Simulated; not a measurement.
Al2O3:

```
CELL_PARAMETERS angstrom
4.43348 -2.86990 0.00000
4.43348 2.86990 0.00000
-2.18855 0.00000 4.65786
ATOMIC_POSITIONS crystal
Al 0.74202 0.92725 0.41896
Al 0.25798 0.07275 0.58104
Al 0.92725 0.74202 0.91896
Al 0.07275 0.25798 0.08104
O 0.39269 0.18062 0.35495
O 0.95736 0.04264 0.25000
O 0.81938 0.60731 0.14505
O 0.60731 0.81938 0.64505
O 0.04264 0.95736 0.75000
O 0.18062 0.39269 0.85495
```

The cell comes from a database or a generator and needn't be the stable form of this composition.

Base run:

```yaml
Program: an electronic-structure code
Functional: PBE
Potentials_or_basis: built-in PAW
Cutoff: "420 eV (not typed: the program's choice for these potentials)"
k_mesh: 6 × 6 × 6
Occupations: fermi-dirac, width 0.05 eV
Spin: no spin polarisation
```

Its results: band gap on the k mesh 4.60 eV, direct; pressure 0.7 GPa; largest force 0.048 eV/Å.

Problem. The run is repeated on the same cell with these changes: functional from PBE to r2SCAN; cutoff from 420 eV (not typed: the program's choice for these potentials) to 500 eV (not typed: the program's choice for these potentials). What comes out?

Solution. Band gap on the k mesh 5.25 eV, direct; pressure -4.6 GPa; largest force 0.225 eV/Å.

r2SCAN gives the wider gap, since meta-GGAs in the generalised Kohn-Sham scheme recover part of the derivative discontinuity.

Caveats: the PAW data sets come from PBE, with cores solved anew for the run's functional, which leaves a small shift of forces and pressure (some runs).

A k mesh can miss the band edges.

Cost: of two timed runs behind this (inputs of 10 atoms), the shorter needed 18 s of wall time and the longer 33 s, on 4 threads of Arm Neoverse V2. Launch command: `dft run input.yaml --threads 4 --pin off --max-ram 11264MiB --backend cpu --events-out ev --progress --plain --runs-dir out`. The hosts were shared, and the program was a development build.
